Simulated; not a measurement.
A plane-wave DFT run (scalar-relativistic PAW potentials unless the input names others): input and command.

```yaml
crystal:
  lattice:
    - [-2.4331611693, 2.4331611693, 7.4949502753]
    - [2.4331611693, -2.4331611693, 7.4949502753]
    - [2.4331611693, 2.4331611693, -7.4949502753]
  atoms:
    - { symbol: Ba, position: [0.0, 0.0, 0.0] }
    - { symbol: Ba, position: [0.75, 0.25, 0.5] }
    - { symbol: Ge, position: [0.4167782629, 0.4167782629, 0.0] }
    - { symbol: Ge, position: [0.1667782629, 0.6667782629, 0.5] }
    - { symbol: Ge, position: [0.3332217371, 0.8332217371, 0.5] }
    - { symbol: Ge, position: [0.5832217371, 0.5832217371, 0.0] }
basis:
  ecutwfc: 420
kpoints:
  mp_grid: { grid: [10, 10, 10] }
hamiltonian:
  xc: pbe
  hubbard: { sites: [{ species: Ge, l: p, u_eff: 40.0 }] }
scf:
  occupations: { method: gaussian, width: 0.1 }
  max_iter: 80
output:
  forces: true
  eigenvalues: true
  stress: true
```

```bash
dft run input.yaml --threads 1 --pin off --max-ram 2560MiB --backend cpu --events-out ev --progress --plain --runs-dir out
```

Abridged log:
```
Ba: projections on atomic orbitals take those of the free atom [Kr 4d10] 5s2 5p6 6s2, of charge +0.00 (hamiltonian.pseudopotentials.projection_atoms); the dataset's partial waves leave at most 9.7e-6 of an orbital's norm unspanned inside its sphere
Ge: projections on atomic orbitals take those of the free atom [Ar] 3d10 4s2 4p2, of charge +0.00 (hamiltonian.pseudopotentials.projection_atoms); the dataset's partial waves leave at most 1.2e-6 of an orbital's norm unspanned inside its sphere
Pseudopotentials: kind: paw
Pseudopotential: Ba, paw, valence charge 10, recommended cutoff 420 eV (normal)
Pseudopotential: Ge, paw, valence charge 14, recommended cutoff 420 eV (normal)
Functional definition: PBE
Crystal: 6 atoms, lattice volume = 177.489 Å³
Basis set: ecut = 420 eV, 3461 PW (Γ), FFT grids on a1+a3, a2+a3, a3, exchange–correlation on 72×72×120 points (8 copies of the dense FFT grid, shifted against one another)
Bands: 46, of which v1, the nominal top of the filled ones, is band 38 counted from 1 (37 counted from 0)
Symmetry: 16 space group operations
Space group: I41/amd (ITA 141), of the structure as read, at distance tolerance 5.6e-5 Å
k-points: 102 of 1000
Initial density: superposition of atomic densities (chi_scale 0.1, normalization cell, long waves of neutral atoms under a Hubbard term (reshape's long-wave potential 0.00 eV rms, cloud 3.35 Å wide))
Initial wavefunctions: pseudopotential atomic-orbital guess
Functional: x = pbe(κ = 0.804, μ = 0.21951497), c = pbe(β = 0.06672455)
SCF iter   1: F=—  HF=-28980.151198 eV  |F-HF|=—  |Δ(HF+E_count)|=         —  Δρ=9.31e-2  dr2=6.93e1  ethr=3.10e-3  ⟨swp⟩=13.7  Hψ=26825  notcnv=0
SCF iter   2: F=—  HF=-28987.043783 eV  |F-HF|=—  |Δ(HF+E_count)|=    6.89e0  Δρ=7.47e-2  dr2=4.59e1  ethr=3.10e-3  ⟨swp⟩=7.9  Hψ=14455  notcnv=0  defer=138
SCF iter   3: F=—  HF=-28989.906947 eV  |F-HF|=—  |Δ(HF+E_count)|=    2.86e0  Δρ=3.30e-2  dr2=6.96e0  ethr=3.10e-3  ⟨swp⟩=12.9  Hψ=21700  notcnv=0  defer=315
SCF iter   4: F=—  HF=-28985.412597 eV  |F-HF|=—  |Δ(HF+E_count)|=    4.49e0  Δρ=1.28e-2  dr2=4.05e-1  ethr=3.10e-3  ⟨swp⟩=10.7  Hψ=17879  notcnv=0  defer=316
SCF iter   5: F=—  HF=-28986.837334 eV  |F-HF|=—  |Δ(HF+E_count)|=    1.42e0  Δρ=1.67e-2  dr2=1.80e0  ethr=5.32e-4  ⟨swp⟩=9.5  Hψ=17180  notcnv=0  defer=210
SCF iter   6: F=—  HF=-28986.991821 eV  |F-HF|=—  |Δ(HF+E_count)|=   1.54e-1  Δρ=9.23e-3  dr2=5.62e-1  ethr=5.32e-4  ⟨swp⟩=8.0  Hψ=13708  notcnv=0  defer=193
SCF iter   7: F=—  HF=-28987.325404 eV  |F-HF|=—  |Δ(HF+E_count)|=   3.34e-1  Δρ=2.08e-3  dr2=2.52e-2  ethr=5.32e-4  ⟨swp⟩=7.7  Hψ=11426  notcnv=0  defer=204
SCF iter   8: F=—  HF=-28987.347886 eV  |F-HF|=—  |Δ(HF+E_count)|=   2.25e-2  Δρ=4.34e-4  dr2=9.85e-4  ethr=3.31e-5  ⟨swp⟩=6.2  Hψ=11873  notcnv=0  defer=154
SCF iter   9: F=—  HF=-28987.348414 eV  |F-HF|=—  |Δ(HF+E_count)|=   5.28e-4  Δρ=8.90e-5  dr2=2.55e-5  ethr=1.30e-6  ⟨swp⟩=5.3  Hψ=9075  notcnv=0  defer=144
SCF iter  10: F=—  HF=-28987.348512 eV  |F-HF|=—  |Δ(HF+E_count)|=   9.82e-5  Δρ=2.03e-5  dr2=1.06e-6  ethr=3.36e-8  ⟨swp⟩=6.0  Hψ=12555  notcnv=0  defer=141
SCF iter  11: F=-28987.348512 eV  HF=-28987.348512 eV  |F-HF|=1.78e-8  |Δ(HF+E_count)|=   1.80e-7  Δρ=4.36e-6  dr2=5.38e-8  ethr=1.32e-10  ⟨swp⟩=36.8  Hψ=55844  notcnv=0
SCF 1 converged in 11 iterations: F = -28987.348512 eV  dr2 = 5.38e-8
SCF converged after 11 iterations
Free energy (F): -28987.348512 eV
Harris-Foulkes:  -28987.348512 eV  (|F-HF|=1.78e-8)
Internal energy: -28987.321028 eV  (E = F + TS)
E sigma→0 (E₀):  -28987.334770 eV
Entropy (-TS):   -0.027484 eV (-4.581 meV/atom)
Fermi energy:    13.816697 eV
--- Forces (eV/Å), atoms counted from 1 ---
  atom   1  Ba     0.00000000     0.00000000     0.00000000
  atom   2  Ba     0.00000000     0.00000000     0.00000000
  atom   3  Ge     0.00000000     0.00000000    -2.86620703
  atom   4  Ge     0.00000000     0.00000000    -2.86620703
  atom   5  Ge     0.00000000     0.00000000     2.86620703
  atom   6  Ge     0.00000000     0.00000000     2.86620703
--- Stress (GPa, compression-positive) ---
       47.936405       0.000000       0.000000
        0.000000      47.936405       0.000000
        0.000000       0.000000      67.918521
  P = ⅓ Tr σ = 54.5971 GPa (545.971 kbar)
Occupation matrices written to <dir>
```

Find the fault.

The fault is an enormous or negative U (hamiltonian.hubbard: not typed → {"sites": [{"species": "Ge", "l": "p", "u_eff": 40.0}]}, the first being the value of the sound run). Setting it back cures it. The run converged all the same, with an energy at zero smearing 15.8 eV/atom above the reference's (the Hamiltonian itself differs), pressure 54.60 GPa, largest force 2.866 eV/Å, no gap on the mesh, so convergence alone doesn't show that an input is right. A reference run on usual settings, whose relaxation ended at this geometry, converged, and the end of its own relaxation has pressure -1.08 GPa, largest force 0.000 eV/Å, no gap on the mesh (its cell was held, or driven to that pressure on purpose).

It took 100 s on 1 thread of Arm Neoverse V2 (shared host), peak memory 1.3 GiB.